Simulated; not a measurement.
Geometry optimisation: input, command and trajectory.

```yaml
crystal:
  lattice:
    - [-7.7752448378, -1.0e-10, -6.3808424444]
    - [3.8876224188, 6.7335595502, -6.3808424444]
    - [3.887622419, -6.7335595501, -6.3808424444]
  atoms:
    - { symbol: Al, position: [0.8334426389, 0.5010391095, 0.667118258] }
    - { symbol: Al, position: [0.5007140074, 0.1675910342, 0.3343102206] }
    - { symbol: Al, position: [0.6670521091, 0.3332032677, 1.0001897258] }
    - { symbol: Al, position: [0.1675910342, 0.3343102206, 0.5007140074] }
    - { symbol: Al, position: [0.667118258, 0.8334426389, 0.5010391095] }
    - { symbol: Al, position: [0.3343102206, 0.5007140074, 0.1675910342] }
    - { symbol: Al, position: [1.0022358563, 0.1688749606, 0.835693762] }
    - { symbol: Al, position: [0.835693762, 1.0022358563, 0.1688749606] }
    - { symbol: Al, position: [0.5010391095, 0.667118258, 0.8334426389] }
    - { symbol: Al, position: [0.3332032677, 1.0001897258, 0.6670521091] }
    - { symbol: Al, position: [1.0001897258, 0.6670521091, 0.3332032677] }
    - { symbol: Al, position: [0.1688749606, 0.835693762, 1.0022358563] }
    - { symbol: Al, position: [0.5013540488, 0.3326771084, 0.6678654874] }
    - { symbol: Al, position: [0.1671858787, 1.0006725722, 0.3358997717] }
    - { symbol: Al, position: [0.3358997717, 0.1671858787, 1.0006725722] }
    - { symbol: Al, position: [0.8339272679, 0.169373298, 0.4988355763] }
    - { symbol: Al, position: [0.3326771084, 0.6678654874, 0.5013540488] }
    - { symbol: Al, position: [1.0006725722, 0.3358997717, 0.1671858787] }
    - { symbol: Al, position: [0.6716998181, 0.9952922763, 0.8335355899] }
    - { symbol: Al, position: [0.4988355763, 0.8339272679, 0.169373298] }
    - { symbol: Al, position: [0.169373298, 0.4988355763, 0.8339272679] }
    - { symbol: Al, position: [0.9952922763, 0.8335355899, 0.6716998181] }
    - { symbol: Al, position: [0.6678654874, 0.5013540488, 0.3326771084] }
    - { symbol: Al, position: [0.8335355899, 0.6716998181, 0.9952922763] }
    - { symbol: P, position: [0.7087105524, 0.3765832826, 0.5415863997] }
    - { symbol: P, position: [0.3751963525, 0.0426911696, 0.2099864627] }
    - { symbol: P, position: [0.5445472912, 0.2061543564, 0.8751167753] }
    - { symbol: P, position: [0.0426911696, 0.2099864627, 0.3751963525] }
    - { symbol: P, position: [0.5415863997, 0.7087105524, 0.3765832826] }
    - { symbol: P, position: [0.2099864627, 0.3751963525, 0.0426911696] }
    - { symbol: P, position: [0.8773375065, 0.0468808152, 0.7078143593] }
    - { symbol: P, position: [0.7078143593, 0.8773375065, 0.0468808152] }
    - { symbol: P, position: [0.3765832826, 0.5415863997, 0.7087105524] }
    - { symbol: P, position: [0.2061543564, 0.8751167753, 0.5445472912] }
    - { symbol: P, position: [0.8751167753, 0.5445472912, 0.2061543564] }
    - { symbol: P, position: [0.0468808152, 0.7078143593, 0.8773375065] }
    - { symbol: P, position: [0.3755683135, 0.2087984794, 0.5425692683] }
    - { symbol: P, position: [0.0430533962, 0.8760556228, 0.2099785889] }
    - { symbol: P, position: [0.2099785889, 0.0430533962, 0.8760556228] }
    - { symbol: P, position: [0.7088660675, 0.0423838774, 0.3764913851] }
    - { symbol: P, position: [0.2087984794, 0.5425692683, 0.3755683135] }
    - { symbol: P, position: [0.8760556228, 0.2099785889, 0.0430533962] }
    - { symbol: P, position: [0.5417781441, 0.8756223604, 0.7087938324] }
    - { symbol: P, position: [0.3764913851, 0.7088660675, 0.0423838774] }
    - { symbol: P, position: [0.0423838774, 0.3764913851, 0.7088660675] }
    - { symbol: P, position: [0.8756223604, 0.7087938324, 0.5417781441] }
    - { symbol: P, position: [0.5425692683, 0.3755683135, 0.2087984794] }
    - { symbol: P, position: [0.7087938324, 0.5417781441, 0.8756223604] }
    - { symbol: H, position: [0.8147945537, 0.8147945537, 0.8147945537] }
  host:
    lattice:
      - [3.8876224189, 0.0, 0.0]
      - [-1.9438112095, 3.3667797751, 0.0]
      - [0.0, 0.0, 6.3808424444]
    atoms:
      - { symbol: Al, position: [0.3333333333, 0.6666666667, 4.68392e-05] }
      - { symbol: Al, position: [0.6666666667, 0.3333333333, 0.5000468392] }
      - { symbol: P, position: [0.3333333333, 0.6666666667, 0.3749531608] }
      - { symbol: P, position: [0.6666666667, 0.3333333333, 0.8749531608] }
total_charge: -1
basis:
  ecutwfc: 420
  xc_grid: 2
kpoints:
  mp_grid: { grid: [2, 2, 2], shift: [0.5, 0.5, 0.5] }
hamiltonian:
  xc: pbe
scf:
  occupations: { method: gaussian, width: 0.01 }
output:
  forces: true
  stress: false
  eigenvalues: true
  charged_corrections:
    defect_position: [0.85714286, 0.85714286, 0.85714286]
    epsilon: [[10.2174, 0.0, 0.0], [0.0, 10.2174, 0.0], [0.0, 0.0, 10.9919]]
  write_density: true
  write_potential: true
  elf: true
  volumetric_format: npy
relax:
  adjacent_minimum: "off"
  f_tol: 0.025
  max_steps: 45
```

```bash
dft run input.yaml --threads 4 --pin off --max-ram 6144MiB --backend cpu --events-out ev --progress --plain --runs-dir out
```

Theory: DFT PBE, scalar-relativistic, plane waves, PAW.

The cell holds a point defect: H interstitial, charge −1.

Of 5 frames 4 are shown, positions in Å and forces in eV/Å; the SCF threshold varies from step to step.

```xyz
49
Lattice="-7.7752 0.0000 -6.3808 3.8876 6.7336 -6.3808 3.8876 -6.7336 -6.3808" Properties=species:S:1:pos:R:3:forces:R:3 pbc="T T T" step=1 free_energy_over_end_meV_per_atom=10.14
Al   -1.9389   -1.1183  -12.7719    0.0558    0.0324   -0.0767
Al   -1.9420   -1.1226   -6.3975   -0.0463   -0.0198    0.0131
Al   -0.0028   -4.4912  -12.7645   -0.0080    0.1250    0.0570
Al    1.9432   -1.1205   -6.3975    0.0403   -0.0302    0.0131
Al    0.0010    2.2383  -12.7719    0.0002   -0.0646   -0.0767
Al   -0.0012    2.2431   -6.3975    0.0060    0.0500    0.0131
Al   -3.8872   -4.4901  -12.8051   -0.0075    0.1416    0.2795
Al   -1.9449    5.6115  -12.8051    0.1264   -0.0643    0.2795
Al    1.9379   -1.1200  -12.7719   -0.0560    0.0321   -0.0767
Al    3.8909    2.2432  -12.7645   -0.1042   -0.0694    0.0570
Al   -3.8881    2.2480  -12.7645    0.1122   -0.0555    0.0570
Al    5.8321   -1.1214  -12.8051   -0.1189   -0.0773    0.2795
Al   -0.0084   -2.2570   -9.5834    0.0150    0.0062   -0.0897
Al    3.8962    4.4763   -9.5952   -0.0121   -0.0244   -0.0300
Al    1.9285   -5.6123   -9.5952   -0.0150    0.0227   -0.0300
Al   -3.8862   -2.2185   -9.5849    0.0432   -0.2388   -0.1939
Al    1.9588    1.1212   -9.5834   -0.0129    0.0099   -0.0897
Al   -5.8247    1.1360   -9.5952    0.0271    0.0017   -0.0300
Al    1.8872    1.0892  -15.9555   -0.8940   -0.5195    0.1165
Al    0.0219    4.4748   -9.5849   -0.2284    0.0820   -0.1939
Al    3.8644   -2.2564   -9.5849    0.1852    0.1568   -0.1939
Al   -1.8869    1.0897  -15.9555    0.8969   -0.5145    0.1165
Al   -1.9504    1.1358   -9.5834   -0.0021   -0.0161   -0.0897
Al   -0.0003   -2.1789  -15.9555   -0.0029    1.0340    0.1165
P    -1.9409   -1.1111  -10.3809    0.0228    0.0703    0.0559
P    -1.9349   -1.1265   -4.0064    0.0872   -0.0054    0.0302
P    -0.0304   -4.5045  -10.3741    0.1200    0.0280    0.0178
P     1.9430   -1.1125   -4.0064   -0.0389    0.0783    0.0302
P     0.0082    2.2364  -10.3809    0.0495   -0.0549    0.0559
P    -0.0081    2.2389   -4.0064   -0.0483   -0.0728    0.0302
P    -3.8875   -4.4504  -10.4137   -0.0002    0.4237   -0.2080
P    -1.9104    5.5919  -10.4137    0.3670   -0.2117   -0.2080
P     1.9327   -1.1253  -10.3809   -0.0723   -0.0154    0.0559
P     3.9162    2.2259  -10.3741   -0.0843    0.0899    0.0178
P    -3.8858    2.2786  -10.3741   -0.0357   -0.1179    0.0178
P     5.7980   -1.1415  -10.4137   -0.3668   -0.2120   -0.2080
P     0.0009   -2.2475   -7.1908    0.0167    0.0253   -0.0008
P     3.8873    4.4851   -7.2045   -0.0191    0.0120   -0.0647
P     1.9405   -5.6091   -7.2045    0.0200    0.0106   -0.0647
P    -3.8832   -2.2497   -7.1959    0.0157    0.0387   -0.1027
P     1.9459    1.1245   -7.1908   -0.0302    0.0019   -0.0008
P    -5.8279    1.1240   -7.2045   -0.0008   -0.0226   -0.0647
P     1.9472    1.1234  -13.5669    0.1011    0.0569    0.0087
P    -0.0067    4.4878   -7.1959    0.0256   -0.0329   -0.1027
P     3.8899   -2.2381   -7.1959   -0.0413   -0.0057   -0.1027
P    -1.9464    1.1246  -13.5669   -0.0999    0.0591    0.0087
P    -1.9468    1.1230   -7.1908    0.0135   -0.0271   -0.0008
P    -0.0007   -2.2480  -13.5669   -0.0013   -0.1160    0.0087
H     0.0000    0.0000  -15.5972    0.0000    0.0000    0.5638
49
Lattice="-7.7752 0.0000 -6.3808 3.8876 6.7336 -6.3808 3.8876 -6.7336 -6.3808" Properties=species:S:1:pos:R:3:forces:R:3 pbc="T T T" step=2 free_energy_over_end_meV_per_atom=2.93
Al   -1.9378   -1.1155  -12.7817    0.0501    0.0325   -0.0206
Al   -1.9434   -1.1251   -6.3998    0.0207    0.0080   -0.0118
Al   -0.0076   -4.4871  -12.7504   -0.0056    0.0196    0.0596
Al    1.9460   -1.1205   -6.3998   -0.0173    0.0139   -0.0118
Al    0.0028    2.2360  -12.7817    0.0031   -0.0596   -0.0206
Al   -0.0026    2.2455   -6.3998   -0.0034   -0.0219   -0.0118
Al   -3.8876   -4.4741  -12.8064    0.0003    0.0118    0.0110
Al   -1.9309    5.6038  -12.8064    0.0100   -0.0061    0.0110
Al    1.9350   -1.1204  -12.7817   -0.0532    0.0271   -0.0206
Al    3.8897    2.2370  -12.7504   -0.0142   -0.0147    0.0596
Al   -3.8822    2.2501  -12.7504    0.0198   -0.0050    0.0596
Al    5.8185   -1.1297  -12.8064   -0.0103   -0.0056    0.0110
Al   -0.0144   -2.2664   -9.5905   -0.0001   -0.0800   -0.0254
Al    3.9030    4.4673   -9.5977    0.0019   -0.0814   -0.0054
Al    1.9172   -5.6138   -9.5977   -0.0714    0.0391   -0.0054
Al   -3.8819   -2.2128   -9.6079    0.0158   -0.0003   -0.0373
Al    1.9700    1.1208   -9.5905    0.0694    0.0399   -0.0254
Al   -5.8203    1.1465   -9.5977    0.0696    0.0423   -0.0054
Al    1.8068    1.0417  -15.9500   -0.4987   -0.2892    0.1753
Al    0.0246    4.4682   -9.6079   -0.0081   -0.0135   -0.0373
Al    3.8573   -2.2554   -9.6079   -0.0077    0.0138   -0.0373
Al   -1.8055    1.0438  -15.9500    0.4998   -0.2873    0.1753
Al   -1.9556    1.1457   -9.5905   -0.0692    0.0401   -0.0254
Al   -0.0012   -2.0855  -15.9500   -0.0011    0.5765    0.1753
P    -1.9354   -1.0997  -10.3864   -0.0276    0.0166    0.0019
P    -1.9239   -1.1292   -4.0073    0.0095   -0.0278   -0.0094
P    -0.0661   -4.5281  -10.3553    0.0686    0.0348   -0.0330
P     1.9399   -1.1015   -4.0073    0.0193    0.0221   -0.0094
P     0.0153    2.2259  -10.3864    0.0281    0.0156    0.0019
P    -0.0160    2.2308   -4.0073   -0.0288    0.0057   -0.0094
P    -3.8867   -4.4146  -10.4396    0.0015    0.0850   -0.1188
P    -1.8799    5.5733  -10.4396    0.0729   -0.0438   -0.1188
P     1.9201   -1.1262  -10.3864   -0.0005   -0.0322    0.0019
P     3.9545    2.2068  -10.3553   -0.0645    0.0420   -0.0330
P    -3.8884    2.3213  -10.3553   -0.0041   -0.0768   -0.0330
P     5.7665   -1.1586  -10.4396   -0.0743   -0.0412   -0.1188
P     0.0025   -2.2516   -7.1922    0.0051    0.0196    0.0058
P     3.8871    4.4866   -7.2061   -0.0015    0.0138   -0.0172
P     1.9419   -5.6097   -7.2061    0.0127   -0.0056   -0.0172
P    -3.8763   -2.2518   -7.2179    0.0037   -0.0021   -0.0297
P     1.9487    1.1280   -7.1922   -0.0195   -0.0054    0.0058
P    -5.8291    1.1231   -7.2061   -0.0112   -0.0082   -0.0172
P     1.9514    1.1239  -13.5665    0.0776    0.0392    0.0163
P    -0.0119    4.4828   -7.2179   -0.0037   -0.0021   -0.0297
P     3.8882   -2.2311   -7.2179    0.0000    0.0042   -0.0297
P    -1.9490    1.1281  -13.5665   -0.0728    0.0476    0.0163
P    -1.9512    1.1237   -7.1922    0.0144   -0.0142    0.0058
P    -0.0024   -2.2519  -13.5665   -0.0048   -0.0868    0.0163
H     0.0000    0.0000  -15.4043    0.0000    0.0000    0.1177
49
Lattice="-7.7752 0.0000 -6.3808 3.8876 6.7336 -6.3808 3.8876 -6.7336 -6.3808" Properties=species:S:1:pos:R:3:forces:R:3 pbc="T T T" step=4 free_energy_over_end_meV_per_atom=0.03
Al   -1.9293   -1.1078  -12.7571   -0.0048   -0.0047   -0.0208
Al   -1.9402   -1.1289   -6.4105   -0.0191   -0.0047    0.0071
Al   -0.0180   -4.5065  -12.7290    0.0099    0.0392    0.0120
Al    1.9477   -1.1159   -6.4105    0.0136   -0.0142    0.0071
Al    0.0053    2.2248  -12.7571   -0.0017    0.0066   -0.0208
Al   -0.0075    2.2447   -6.4105    0.0055    0.0188    0.0071
Al   -3.8849   -4.4794  -12.8475   -0.0034    0.0232    0.0446
Al   -1.9368    5.6041  -12.8475    0.0218   -0.0086    0.0446
Al    1.9241   -1.1169  -12.7571    0.0065   -0.0018   -0.0208
Al    3.9118    2.2377  -12.7290   -0.0389   -0.0110    0.0120
Al   -3.8938    2.2689  -12.7290    0.0290   -0.0282    0.0120
Al    5.8217   -1.1247  -12.8475   -0.0183   -0.0146    0.0446
Al   -0.0248   -2.2981   -9.5917    0.0042    0.0122   -0.0131
Al    3.9134    4.4387   -9.6236   -0.0020    0.0091   -0.0094
Al    1.8873   -5.6084   -9.6236    0.0089   -0.0028   -0.0094
Al   -3.8843   -2.2051   -9.6112    0.0032   -0.0437   -0.0228
Al    2.0026    1.1276   -9.5917   -0.0126   -0.0025   -0.0131
Al   -5.8007    1.1697   -9.6236   -0.0068   -0.0063   -0.0094
Al    1.6994    0.9800  -15.9071   -0.0296   -0.0196   -0.0150
Al    0.0325    4.4664   -9.6112   -0.0395    0.0191   -0.0228
Al    3.8518   -2.2614   -9.6112    0.0363    0.0246   -0.0228
Al   -1.6984    0.9817  -15.9071    0.0317   -0.0158   -0.0150
Al   -1.9778    1.1705   -9.5917    0.0085   -0.0097   -0.0131
Al   -0.0010   -1.9617  -15.9071   -0.0022    0.0354   -0.0150
P    -1.9372   -1.0888  -10.3696   -0.0007    0.0091    0.0154
P    -1.9175   -1.1372   -4.0186    0.0105   -0.0063    0.0080
P    -0.1199   -4.5552  -10.3443    0.0141   -0.0075    0.0115
P     1.9436   -1.0920   -4.0186    0.0002    0.0123    0.0080
P     0.0257    2.2221  -10.3696    0.0082   -0.0039    0.0154
P    -0.0261    2.2292   -4.0186   -0.0107   -0.0060    0.0080
P    -3.8870   -4.4014  -10.4783    0.0030    0.0240    0.0012
P    -1.8682    5.5670  -10.4783    0.0193   -0.0146    0.0012
P     1.9116   -1.1333  -10.3696   -0.0075   -0.0051    0.0154
P     4.0049    2.1738  -10.3443   -0.0005    0.0159    0.0115
P    -3.8850    2.3814  -10.3443   -0.0135   -0.0084    0.0115
P     5.7553   -1.1656  -10.4783   -0.0223   -0.0095    0.0012
P     0.0058   -2.2573   -7.1917    0.0131   -0.0014   -0.0012
P     3.8855    4.4832   -7.2327   -0.0080    0.0127   -0.0180
P     1.9398   -5.6065   -7.2327    0.0150    0.0006   -0.0180
P    -3.8748   -2.2674   -7.2216   -0.0030    0.0165   -0.0220
P     1.9520    1.1337   -7.1917   -0.0053    0.0121   -0.0012
P    -5.8253    1.1234   -7.2327   -0.0070   -0.0132   -0.0180
P     1.9616    1.1273  -13.5404    0.0097   -0.0002    0.0135
P    -0.0263    4.4894   -7.2216    0.0158   -0.0057   -0.0220
P     3.9010   -2.2219   -7.2216   -0.0128   -0.0108   -0.0220
P    -1.9570    1.1351  -13.5404   -0.0047    0.0085    0.0135
P    -1.9578    1.1236   -7.1917   -0.0078   -0.0106   -0.0012
P    -0.0045   -2.2624  -13.5404   -0.0050   -0.0083    0.0135
H     0.0000    0.0000  -15.3463    0.0000    0.0000    0.0265
49
Lattice="-7.7752 0.0000 -6.3808 3.8876 6.7336 -6.3808 3.8876 -6.7336 -6.3808" Properties=species:S:1:pos:R:3:forces:R:3 pbc="T T T" step=5 free_energy_over_end_meV_per_atom=0.00
Al   -1.9327   -1.1091  -12.7605    0.0028    0.0010   -0.0003
Al   -1.9416   -1.1302   -6.4108    0.0061    0.0041   -0.0028
Al   -0.0180   -4.5031  -12.7256    0.0012   -0.0044   -0.0056
Al    1.9496   -1.1164   -6.4108   -0.0066    0.0032   -0.0028
Al    0.0058    2.2283  -12.7605   -0.0005   -0.0030   -0.0003
Al   -0.0079    2.2466   -6.4108    0.0005   -0.0073   -0.0028
Al   -3.8849   -4.4777  -12.8430   -0.0001   -0.0049   -0.0104
Al   -1.9353    5.6033  -12.8430   -0.0042    0.0025   -0.0104
Al    1.9269   -1.1192  -12.7605   -0.0023    0.0020   -0.0003
Al    3.9088    2.2360  -12.7256    0.0032    0.0033   -0.0056
Al   -3.8908    2.2671  -12.7256   -0.0044    0.0011   -0.0056
Al    5.8202   -1.1256  -12.8430    0.0043    0.0024   -0.0104
Al   -0.0241   -2.2971   -9.5929    0.0012   -0.0052    0.0048
Al    3.9144    4.4418   -9.6234   -0.0015   -0.0054    0.0027
Al    1.8895   -5.6109   -9.6234   -0.0040    0.0040    0.0027
Al   -3.8833   -2.2083   -9.6172    0.0001    0.0064    0.0068
Al    2.0014    1.1276   -9.5929    0.0040    0.0036    0.0048
Al   -5.8039    1.1691   -9.6234    0.0055    0.0014    0.0027
Al    1.6973    0.9771  -15.9060    0.0067    0.0035    0.0010
Al    0.0292    4.4672   -9.6172    0.0055   -0.0033    0.0068
Al    3.8541   -2.2589   -9.6172   -0.0056   -0.0031    0.0068
Al   -1.6948    0.9814  -15.9060   -0.0064    0.0040    0.0010
Al   -1.9773    1.1695   -9.5929   -0.0051    0.0016    0.0048
Al   -0.0025   -1.9584  -15.9060   -0.0003   -0.0076    0.0010
P    -1.9370   -1.0887  -10.3709   -0.0023   -0.0037   -0.0036
P    -1.9171   -1.1388   -4.0189   -0.0036    0.0020   -0.0025
P    -0.1174   -4.5566  -10.3411   -0.0086   -0.0038    0.0014
P     1.9448   -1.0908   -4.0189    0.0001   -0.0041   -0.0025
P     0.0257    2.2218  -10.3709   -0.0020    0.0038   -0.0036
P    -0.0277    2.2296   -4.0189    0.0035    0.0021   -0.0025
P    -3.8853   -4.4018  -10.4775   -0.0010    0.0004    0.0045
P    -1.8695    5.5657  -10.4775    0.0008    0.0007    0.0045
P     1.9113   -1.1331  -10.3709    0.0043   -0.0002   -0.0036
P     4.0048    2.1766  -10.3411    0.0075   -0.0056    0.0014
P    -3.8874    2.3800  -10.3411    0.0010    0.0093    0.0014
P     5.7547   -1.1638  -10.4775    0.0002   -0.0010    0.0045
P     0.0069   -2.2582   -7.1916   -0.0014   -0.0003   -0.0009
P     3.8852    4.4842   -7.2321    0.0018   -0.0004    0.0044
P     1.9408   -5.6067   -7.2321   -0.0013   -0.0014    0.0044
P    -3.8755   -2.2647   -7.2274   -0.0006   -0.0031    0.0031
P     1.9522    1.1351   -7.1916    0.0010   -0.0011   -0.0009
P    -5.8260    1.1226   -7.2321   -0.0006    0.0018    0.0044
P     1.9618    1.1264  -13.5388   -0.0038   -0.0026   -0.0042
P    -0.0235    4.4886   -7.2274   -0.0024    0.0021    0.0031
P     3.8990   -2.2239   -7.2274    0.0030    0.0011    0.0031
P    -1.9563    1.1357  -13.5388    0.0042   -0.0020   -0.0042
P    -1.9591    1.1231   -7.1916    0.0004    0.0014   -0.0009
P    -0.0054   -2.2621  -13.5388   -0.0004    0.0046   -0.0042
H     0.0000    0.0000  -15.3382    0.0000    0.0000    0.0054
```

It took 85 s on 4 threads of Arm Neoverse V1 (shared host), peak memory 1.7 GiB.